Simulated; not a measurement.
## ZrCo$_{3}$B$_{2}$

The cell (6 atoms) is ZrCo$_{3}$B$_{2}$ as an experimental structure (space group P6/mmm). Source: COD entry 1510632, which need not be the ambient phase.

```yaml
crystal:
  lattice:
    - [4.86300, 0.00000, 0.00000]
    - [-2.43150, 4.21148, 0.00000]
    - [0.00000, 0.00000, 3.04300]
  atoms:
    - { symbol: Zr, position: [0.00000, 0.00000, 0.00000] }
    - { symbol: Co, position: [0.50000, 0.00000, 0.50000] }
    - { symbol: Co, position: [0.50000, 0.50000, 0.50000] }
    - { symbol: Co, position: [0.00000, 0.50000, 0.50000] }
    - { symbol: B, position: [0.33333, 0.66667, 0.00000] }
    - { symbol: B, position: [0.66667, 0.33333, 0.00000] }
```

Site labels below count the atoms in this order, from 1.

These are results of DFT, PBE, PAW, plane waves, scalar-relativistic, not measurements.

```yaml
Plane-wave_cutoff: 420 eV
k-point_mesh: 5×5×7 (Γ-centred)
Occupations: Fermi–Dirac smearing, 0.05 eV
Valence_electrons: 69
```

Orders that need a larger cell or non-collinear spins weren't tried.

Plain SCF: the run stops at the first self-consistent solution.

Predict the lowest-energy solution among 5 converged runs.

Non-magnetic, no gap on the k-mesh.

Command:
```sh
dft run input.yaml --threads 2 --pin off --max-ram 5120MiB --backend cpu --events-out ev --progress --plain --runs-dir out
```

Machine: 2 threads of Arm Neoverse V2, with other jobs on the host.

About how long does the run “spin on, no moments given (the program may seed its own), plain SCF” take there, and how much memory does it need?

4.6 s, 0.41 GiB (17 iterations, 20 k-points after symmetry).
